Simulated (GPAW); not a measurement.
# LaP (Fm-3m) in GPAW: convergence with smearing function

Aim: find how far smearing function must go before the results for LaP settle, at LDA. This setting moves, with any that are tied to it; all else stays.

Program: GPAW 26.7.0. These are calculated values, not measurements. Logs are shortened: lines on timing, memory, paths and dates and some standing lists are left out, and cuts for length are marked. The log counts tension as positive stress, the text compression.

### 1 The crystal as given

The structure is cubic, space group Fm-3m (No. 225). The conventional cell has a = 6.025 Å, b = 6.025 Å, c = 6.025 Å, α = 90.00°, β = 90.00°, γ = 90.00°. La (site symmetry m-3m) has 6 P at 3.01 Å as nearest neighbours. P (site symmetry m-3m) is surrounded by 6 La at 3.01 Å.

### 2 With smearing function fermi-dirac

Contents of run.py:

```python
from ase import Atoms
from ase.dft.bandgap import bandgap
from ase.io import write
from ase.units import GPa
from gpaw import GPAW, PW

atoms = Atoms(['La', 'P'],
              cell=[[0.0, 3.0125, 3.0125],
                    [3.0125, 0.0, 3.0125],
                    [3.0125, 3.0125, 0.0]],
              scaled_positions=[[0.0, 0.0, 0.0],
                                [0.5, 0.5, 0.5]],
              pbc=True)

calc = GPAW(mode=PW(800),
            xc='LDA',
            kpts={'size': (8, 8, 8), 'gamma': True},
            occupations={'name': 'fermi-dirac', 'width': 0.1},
            nbands=20,
            convergence={'density': 1e-05, 'energy': 1e-05},
            maxiter=100,
            txt='gpaw.txt')
atoms.calc = calc
energy = atoms.get_potential_energy()
forces = atoms.get_forces()
stress = atoms.get_stress()
calc.write('gs.gpw')
write('result.traj', atoms)
print(f'Energy: {energy:.6f} eV')
print('Forces (eV/A):')
print(forces.round(4))
print('Stress (GPa):', (stress / GPa).round(3))
print('Fermi level:', round(calc.get_fermi_level(), 4), 'eV')
print(f'Gap: {bandgap(calc)[0]:.4f} eV, direct: {bandgap(calc, direct=True)[0]:.4f} eV')
```

Potentials or basis: the program's PAW data sets (release 1.2.1) made for this functional, pw.

Launch:

```
$ OMP_NUM_THREADS=1 python run.py
```

Run time: 33 s. Hardware: 1 thread of Arm Neoverse V1, shared host; peak memory 0.21 GiB.

Results (log left out):

- Free energy: -14.5103 eV
- Pressure: -3.2 GPa
- Band gap on the k mesh: none (metal or under the smearing width)

### 3 With smearing function gaussian

run.py: that of step 2 with these lines changed.

```diff
@@ -17,3 +17,3 @@
             kpts={'size': (8, 8, 8), 'gamma': True},
-            occupations={'name': 'fermi-dirac', 'width': 0.1},
+            occupations={'name': 'methfessel-paxton', 'order': 0, 'width': 0.1},
             nbands=20,
```

Potentials or basis: the program's PAW data sets (release 1.2.1) made for this functional, pw.

Launch:

```
$ OMP_NUM_THREADS=1 python run.py
```

It took 33 s on 1 thread of Arm Neoverse V1, shared host; peak memory 0.21 GiB.

It converged, with:

- Free energy: -14.5057 eV
- Pressure: -3.1 GPa
- Band gap on the k mesh: none (metal or under the smearing width)

### 4 With smearing function marzari-vanderbilt

run.py: that of step 3 with these lines changed.

```diff
@@ -17,3 +17,3 @@
             kpts={'size': (8, 8, 8), 'gamma': True},
-            occupations={'name': 'methfessel-paxton', 'order': 0, 'width': 0.1},
+            occupations={'name': 'marzari-vanderbilt', 'width': 0.1},
             nbands=20,
```

Launch:

```
$ OMP_NUM_THREADS=1 python run.py
```

Wall time 32 s (1 thread of Arm Neoverse V1, shared host); peak memory 0.21 GiB.

It converged, with:

```
Free energy            : -14.5043 eV
Pressure               : -3.1 GPa
Band gap on the k mesh : none (metal or under the smearing width)
```

### 5 With smearing function methfessel-paxton

run.py: that of step 4 with these lines changed.

```diff
@@ -17,3 +17,3 @@
             kpts={'size': (8, 8, 8), 'gamma': True},
-            occupations={'name': 'marzari-vanderbilt', 'width': 0.1},
+            occupations={'name': 'methfessel-paxton', 'width': 0.1, 'order': 1},
             nbands=20,
```

Launch:

```
$ OMP_NUM_THREADS=1 python run.py
```

Wall time 32 s (1 thread of Arm Neoverse V1, shared host); peak memory 0.21 GiB.

Results (log left out):

```
Free energy            : -14.5047 eV
Pressure               : -3.1 GPa
Band gap on the k mesh : none (metal or under the smearing width)
```

### 6 With smearing function tetrahedron-method

run.py: that of step 5 with these lines changed.

```diff
@@ -17,3 +17,3 @@
             kpts={'size': (8, 8, 8), 'gamma': True},
-            occupations={'name': 'methfessel-paxton', 'width': 0.1, 'order': 1},
+            occupations={'name': 'tetrahedron-method'},
             nbands=20,
```

Potentials or basis: the program's PAW data sets (release 1.2.1) made for this functional, pw.

Launch:

```
$ OMP_NUM_THREADS=1 python run.py
```

Wall time 33 s (1 thread of Arm Neoverse V1, shared host); peak memory 0.21 GiB.

It converged, with:

```yaml
Free_energy: -14.5026 eV
Pressure: -3.1 GPa
Band_gap_on_the_k_mesh: none (metal or under the smearing width)
```

### 7 With smearing function improved-tetrahedron-method

run.py: that of step 6 with these lines changed.

```diff
@@ -17,3 +17,3 @@
             kpts={'size': (8, 8, 8), 'gamma': True},
-            occupations={'name': 'tetrahedron-method'},
+            occupations={'name': 'improved-tetrahedron-method'},
             nbands=20,
```

Launch:

```
$ OMP_NUM_THREADS=1 python run.py
```

Wall time 33 s (1 thread of Arm Neoverse V1, shared host); peak memory 0.21 GiB.

It converged, with:

| Item | Value |
| --- | --- |
| Free energy | -14.5035 eV |
| Pressure | -3.1 GPa |
| Band gap on the k mesh | none (metal or under the smearing width) |

### 8 With smearing function fixed

run.py: that of step 7 with these lines changed.

```diff
@@ -17,3 +17,3 @@
             kpts={'size': (8, 8, 8), 'gamma': True},
-            occupations={'name': 'improved-tetrahedron-method'},
+            occupations={'width': 0.0},
             nbands=20,
```

Potentials or basis: the program's PAW data sets (release 1.2.1) made for this functional, pw.

Launch:

```
$ OMP_NUM_THREADS=1 python run.py
```

gpaw.txt:

```text
__  _  _
 | _ |_)|_||  |
 |__||  | ||/\| - 26.7.0

Input parameters:
  mode=PW(ecut=800.0),
  convergence={'density': 1e-05, 'energy': 1e-05},
  kpts=MonkhorstPack(size=(8, 8, 8), gamma=True),
  maxiter=100,
  nbands=20,
  occupations=Occupations(width=0.0),
  xc=XC(name='LDA')

Diagonalizing LCAO Hamiltonian
Converting LCAO to pw mode

                P

       La

Atoms  # Å, Bohr magnetons
|   | symbol |        x |        y |        z |    initial magnetic moments |
|---|--------|----------|----------|----------|-----------------------------|
| 0 |     La | 0.000000 | 0.000000 | 0.000000 | ( 0.0000,  0.0000,  0.0000) |
| 1 |      P | 3.012500 | 3.012500 | 3.012500 | ( 0.0000,  0.0000,  0.0000) |

Unit cell  # Å
| periodic |        x |        y |        z |  lengths |    angles |
|----------|----------|----------|----------|----------|-----------|
|      yes | 0.000000 | 3.012500 | 3.012500 | 4.260318 | 60.000000 |
|      yes | 3.012500 | 0.000000 | 3.012500 | 4.260318 | 60.000000 |
|      yes | 3.012500 | 3.012500 | 0.000000 | 4.260318 | 60.000000 |

Number of symmetries: 48
Symmetry operations  # r_c * U_cc + t_c -> r_c
|    | kind |            matrix            |
|----|------|------------------------------|
|  0 |  σ   |  1, 0, 0,  1, 0,-1,  1,-1, 0 |
|  1 |  C2  |  1, 0, 0,  1,-1, 0,  1, 0,-1 |
|  2 |  E   |  1, 0, 0,  0, 1, 0,  0, 0, 1 |
|  3 |  σ   |  1, 0, 0,  0, 0, 1,  0, 1, 0 |
|  4 |  C4  |  1, 0,-1,  1, 0, 0,  1,-1, 0 |
|  5 |  S6  |  1, 0,-1,  1,-1, 0,  1, 0, 0 |
|  6 |  σ   |  1, 0,-1,  0, 1,-1,  0, 0,-1 |
|  7 |  C3  |  1, 0,-1,  0, 0,-1,  0, 1,-1 |
|  8 |  S6  |  1,-1, 0,  1, 0, 0,  1, 0,-1 |
|  9 |  C4  |  1,-1, 0,  1, 0,-1,  1, 0, 0 |
| 10 |  C3  |  1,-1, 0,  0,-1, 1,  0,-1, 0 |
| 11 |  σ   |  1,-1, 0,  0,-1, 0,  0,-1, 1 |
| 12 |  σ   |  0, 1, 0,  1, 0, 0,  0, 0, 1 |
| 13 |  C4  |  0, 1, 0,  0, 1,-1, -1, 1, 0 |
| 14 |  C3  |  0, 1, 0,  0, 0, 1,  1, 0, 0 |
| 15 |  S6  |  0, 1, 0, -1, 1, 0,  0, 1,-1 |
| 16 |  C2  |  0, 1,-1,  1, 0,-1,  0, 0,-1 |
| 17 |  σ   |  0, 1,-1,  0, 1, 0, -1, 1, 0 |
| 18 |  S4  |  0, 1,-1,  0, 0,-1,  1, 0,-1 |
| 19 |  C4  |  0, 1,-1, -1, 1, 0,  0, 1, 0 |
| 20 |  C3  |  0, 0, 1,  1, 0, 0,  0, 1, 0 |
| 21 |  σ   |  0, 0, 1,  0, 1, 0,  1, 0, 0 |
| 22 |  S6  |  0, 0, 1,  0,-1, 1, -1, 0, 1 |
| 23 |  C4  |  0, 0, 1, -1, 0, 1,  0,-1, 1 |
| 24 |  S4  |  0, 0,-1,  1, 0,-1,  0, 1,-1 |
| 25 |  C3  |  0, 0,-1,  0, 1,-1,  1, 0,-1 |
| 26 |  C2  |  0, 0,-1,  0,-1, 0, -1, 0, 0 |
| 27 |  S6  |  0, 0,-1, -1, 0, 0,  0,-1, 0 |
| 28 |  S4  |  0,-1, 1,  1,-1, 0,  0,-1, 0 |
| 29 |  C4  |  0,-1, 1,  0, 0, 1, -1, 0, 1 |
| 30 |  C2  |  0,-1, 1,  0,-1, 0,  1,-1, 0 |
| 31 |  σ   |  0,-1, 1, -1, 0, 1,  0, 0, 1 |
| 32 |  C3  |  0,-1, 0,  1,-1, 0,  0,-1, 1 |
| 33 |  S6  |  0,-1, 0,  0, 0,-1, -1, 0, 0 |
| 34 |  S4  |  0,-1, 0,  0,-1, 1,  1,-1, 0 |
| 35 |  C2  |  0,-1, 0, -1, 0, 0,  0, 0,-1 |
| 36 |  C2  | -1, 1, 0,  0, 1, 0,  0, 1,-1 |
| 37 |  S6  | -1, 1, 0,  0, 1,-1,  0, 1, 0 |
| 38 |  S4  | -1, 1, 0, -1, 0, 1, -1, 0, 0 |
| 39 |  C3  | -1, 1, 0, -1, 0, 0, -1, 0, 1 |
| 40 |  S6  | -1, 0, 1,  0, 0, 1,  0,-1, 1 |
| 41 |  C2  | -1, 0, 1,  0,-1, 1,  0, 0, 1 |
| 42 |  C3  | -1, 0, 1, -1, 1, 0, -1, 0, 0 |
| 43 |  S4  | -1, 0, 1, -1, 0, 0, -1, 1, 0 |
| 44 |  C2  | -1, 0, 0,  0, 0,-1,  0,-1, 0 |
| 45 |  i   | -1, 0, 0,  0,-1, 0,  0, 0,-1 |
| 46 |  σ   | -1, 0, 0, -1, 1, 0, -1, 0, 1 |
| 47 |  C2  | -1, 0, 0, -1, 0, 1, -1, 1, 0 |

BZ-sampling:
  Number of BZ points: 512
  Number of IBZ points: 29

  Monkhorst-Pack size: [8, 8, 8]
  Monkhorst-Pack shift: [0.0625, 0.0625, 0.0625]

K-points  # in reciprocal-cell coordinates
|     |                                coordinates |     weight |
|-----|--------------------------------------------|------------|
|   0 | (  0.00000000,   0.00000000,   0.00000000) | 0.00195312 |
|   1 | (  0.12500000,   0.12500000,   0.00000000) | 0.01171875 |
|   2 | (  0.12500000,   0.12500000,   0.12500000) | 0.01562500 |
|   3 | (  0.25000000,   0.12500000,   0.12500000) | 0.02343750 |
|   4 | (  0.25000000,   0.25000000,   0.00000000) | 0.01171875 |
|   5 | (  0.25000000,   0.25000000,   0.12500000) | 0.04687500 |
|   6 | (  0.25000000,   0.25000000,   0.25000000) | 0.01562500 |
|   7 | (  0.37500000,   0.25000000,  -0.37500000) | 0.04687500 |
|   8 | (  0.37500000,   0.25000000,   0.12500000) | 0.04687500 |
|   9 | (  0.37500000,   0.25000000,   0.25000000) | 0.04687500 |
| ... |                                            |            |
|  28 | (  0.50000000,   0.50000000,   0.50000000) | 0.00781250 |

Plane wave coefficients: 2826
Cutoff: 800.0 eV

Spin-components: 1 (collinear spins)
Bands:           20
Projectors:      13
Spin-degeneracy: 2
Datatype:        complex128

Parallelization:
  kpt:    1
  domain: 1
  band:   1

Density:
  Valence electrons: 16.0
  Components: 1
  Grid points: [28 28 28]
  Charge: 0.0  # |e|

Potential:
  Grid points: [28 28 28]

species:
  La:
    name:    Lanthanum
    Z:       57.0
    valence: 11
    core:    46
    charge:  0.0  # [|e|]
    compensation charges:
      type: gauss
      rc: 0.35  # [Å]
      lmax: 2
    cutoffs:
      filter: 1.17  # [Å]
      core: 2.19  # [Å]
    projectors
    | kind |    occ | energy [eV] | rcut [Å] |
    |------|--------|-------------|----------|
    |   5s |  2.000 |     -39.071 |    1.164 |
    |   6s |  2.000 |      -3.813 |    1.164 |
    |   5p |  6.000 |     -22.478 |    1.164 |
    |   6p |  0.000 |      -1.412 |    1.164 |
    |   5d |  1.000 |      -3.204 |    1.164 |
    |   4f |  0.000 |      -4.581 |    1.164 |
    |    d |        |      24.008 |    1.164 |
    |    f |        |      22.631 |    1.164 |

    Using partial waves for La as LCAO basis

  P:
    name:    Phosphorus
    Z:       15.0
    valence: 5
    core:    10
    charge:  0.0  # [|e|]
    compensation charges:
      type: gauss
      rc: 0.30  # [Å]
      lmax: 2
    cutoffs:
      filter: 1.69  # [Å]
      core: 1.81  # [Å]
    projectors
    | kind |    occ | energy [eV] | rcut [Å] |
    |------|--------|-------------|----------|
    |   3s |  2.000 |     -14.015 |    0.953 |
    |   3p |  3.000 |      -5.596 |    0.953 |
    |    s |        |      13.197 |    0.953 |
    |    p |        |      21.615 |    0.953 |
    |    d |        |       0.000 |    0.953 |

    Using partial waves for P as LCAO basis

Reference energy: -240211.228718  # eV

eigensolver:
  PPCG
  Converge bands: occupied
  niter=2

density mixing:
  MSR1-Mixer
  Pratt-step length: 0.05
  Maximum mixing coefficient: 0.75
  Old densities: 10
  SVD Regularization: 0.005
  Good broyden scale: 1.0
  Trust region scale: 1.0
  Backstep threshold: 4.0
  History deletion threshold: 6.0
  Fourier metric: weight=20.0, sigma=0.015

occupation numbers:
  # Zero width

poisson solver:
  ecut: 6400.0  # eV

xc functional:
  name: None

convergence criteria:
[... 6 lines left out ...]
|iter     | |      energy | eigst |  dens |
|---------|-|-------------|-------|-------|
|iter:   1| |  -14.923177 | -0.65 |       |
|iter:   2| |  -14.807959 | -2.17 | -1.00 |
|iter:   3| |  -14.503372 | -1.28 | -1.05 |
|iter:   4| |  -14.504600 | -2.92 | -1.66 |
|iter:   5| |  -14.504951 | -3.05 | -1.97 |
|iter:   6| |  -14.504984 | -4.96 | -3.33 |
|iter:   7| |  -14.504991c| -6.23 | -3.79 |
|iter:   8| |  -14.504991c| -7.49c| -4.48 |
|iter:   9| |  -14.504991c| -8.18c| -5.26c|

Converged in 9 steps
Energy contributions relative to reference atoms: (reference = -240211.228718)

Energy contributions:
  Kinetic:          18.098597
  Coulomb:         -16.722089
  Zero:             -0.470076
  External:          0.000000
  Xc:              -15.411423
  Entropy:           0.000000
  Spinorbit:         0.000000
  ----------------------------
  Free energy:     -14.504991
  Extrapolated:    -14.504991

dipole moment: (-38.403756, -38.403756, -38.403756)  # |e|*Ang

Fermi level: 7.455
Eigenvalues  # (at kpt = [0.000, 0.000, 0.000])
| band index |      eig [eV] | occ [0-2] |
|------------|---------------|-----------|
|          0 |       -24.298 |     2.000 |
|          1 |        -7.761 |     2.000 |
|          2 |        -7.761 |     2.000 |
|          3 |        -7.761 |     2.000 |
|          4 |        -1.656 |     2.000 |
|          5 |         7.602 |     0.000 |
|          6 |         7.602 |     0.000 |
|          7 |         7.602 |     0.000 |
|          8 |         9.209 |     0.000 |
|          9 |         9.209 |     0.000 |
|         10 |         9.209 |     0.000 |
|         11 |        10.073 |     0.000 |
|         12 |        10.105 |     0.000 |
|        ... |               |           |
|         19 |        11.580 |     0.000 |

No gap
No difference between direct/indirect transitions

Forces  # eV/Ang
|        x |        y |        z |
|----------|----------|----------|
| -0.00000 |  0.00000 |  0.00000 |  # La   0
| -0.00000 | -0.00000 | -0.00000 |  # P    1

Stress tensor  # eV/Ang^3
|         x |         y |         z |
|-----------|-----------|-----------|
|  0.019130 | -0.000000 | -0.000000 |
| -0.000000 |  0.019130 |  0.000000 |
| -0.000000 |  0.000000 |  0.019130 |

# Writing to gs.gpw (mode='')
```

It took 32 s on 1 thread of Arm Neoverse V1, shared host; peak memory 0.21 GiB.

Results:

* Free energy: -14.5050 eV
* Pressure: -3.1 GPa
* Band gap on the k mesh: none (metal or under the smearing width)

### 9 Result

```tsv
smearing function	energy less the tightest run, at zero smearing (meV/atom)	pressure (GPa)	SCF cycles	CPU time (s)	peak memory (GiB)
fermi-dirac	-0.01	-3.17	9	33	0.21
gaussian	0.10	-3.12	9	33	0.21
marzari-vanderbilt	0.37	-3.09	9	32	0.21
methfessel-paxton	0.11	-3.09	9	32	0.21
tetrahedron-method	1.19	-3.09	9	33	0.21
improved-tetrahedron-method	0.72	-3.09	9	33	0.21
fixed	0.00	-3.06	9	32	0.21
```

Against the tightest run, the energy stays within 1 meV/atom from improved-tetrahedron-method on; the pressure stays within 0.1 GPa from gaussian on. Narrower smearing needs a denser k mesh, so at a fixed mesh the narrowest width isn't the most accurate. The tightest run that finished is the yardstick and may itself not be fully converged.

Caveats: one-centre terms of the f shell are cut off.
